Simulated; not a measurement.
# HfRu: energy less free atoms and pressure against volume per atom

All results are calculated. Periodic Kohn-Sham DFT of a crystal at fixed atoms; pressure and stress are positive in compression; the energy is the free energy less that of spherical unpolarised free atoms; site moments are those in the method's own spheres, positive along +z.

Cell of the first row (space group Pm-3m, No. 221):
```
HfRu
1.0
      3.1599     0.0000     0.0000
      0.0000     3.1599     0.0000
      0.0000     0.0000     3.1599
Hf Ru
1 1
Direct
  0.00000 0.00000 0.00000
  0.50000 0.50000 0.50000
```

Settings of every row: method all-electron LAPW; functional LDA; relativity scalar; k mesh 10x10x10; filling fermi-dirac; smearing width 0.05 eV; basis error target 1 meV/atom; nucleus gaussian.

Atom start moment: 0 on all atoms.

Limits: no spin-orbit coupling on heavy atoms; the cell comes from a prototype or a list of computed structures and needn't be the stable phase.

```csv
row,volume per atom (Å³),energy less free atoms (eV/atom),pressure (GPa)
1,15.775,-10.1996,4.931
2,16.438,-10.1998,-4.48
3,16.773,-10.1861,-8.502
4,17.108,?,?
5,17.779,-10.1005,-18.204
```

Question: what energy less free atoms and pressure should row 4 give?

Worked fit of energy less free atoms. Take u = (V_r/V)^(2/3) − 1 with V_r = 16.605 Å³ an atom, which is twice the finite (Eulerian) strain; such expansions in the strain, on which the Birch-Murnaghan equation of state is built, carry the rest volume and the bulk modulus. The shown rows have u = 0.03478, 0.00676, -0.00669, -0.04452. Least squares give energy less free atoms = −10.19402 − 1.0117 × u + 24.463 × u² eV/atom; a straight line predicts inner rows, each left out in turn, worse (root mean square 0.025 against 0.00012 eV/atom). The rows lie off it by 0.0000, -0.0001, 0.0001, 0.0000. Its lowest point lies at u = 0.0207, or V = 16.1 Å³ an atom, and the curvature there gives the bulk modulus at fixed shape and fractions, B = (4/9)(1 + u)² E″(u)/V = 225 GPa. The withheld row has u = -0.0197, so the fit gives −10.19402 − 1.0117 × (-0.0197) + 24.463 × (-0.0197)² = -10.1646 eV/atom.

The calculation gave -10.1645 eV/atom. The fit lies 0.0001 eV/atom (0.1 % of the column's range) below it, one unit of the last digit.

Worked fit of pressure. Take u = (V_r/V)^(2/3) − 1 with V_r = 16.605 Å³ an atom, which is twice the finite (Eulerian) strain; such expansions in the strain, on which the Birch-Murnaghan equation of state is built, carry the rest volume and the bulk modulus. The shown rows have u = 0.03478, 0.00676, -0.00669, -0.04452. Least squares give pressure = −6.5399 + 300.035 × u + 854.85 × u² GPa; a straight line predicts inner rows, each left out in turn, worse (root mean square 0.87 against 0.015 GPa). The rows lie off it by 0.002, -0.007, 0.007, -0.001 (root mean square 0.0051 GPa). The pressure vanishes at u = 0.0206, or V = 16.11 Å³ an atom, and there the bulk modulus at fixed shape and fractions is B = −V dP/dV = (2/3)(1 + u) dP/du = 228 GPa. The withheld row has u = -0.0197, so the fit gives −6.5399 + 300.035 × (-0.0197) + 854.85 × (-0.0197)² = -12.119 GPa.

The calculation gave -12.098 GPa. The fit lies 0.021 GPa (0.091 % of the column's range) below it; its largest miss of a shown row is 0.007 GPa.

Run times: 5 timed runs behind this (inputs of 2 atoms) took 43 to 61 s of wall time each (median 46 s), on one thread (processor not recorded). The program was a development build.
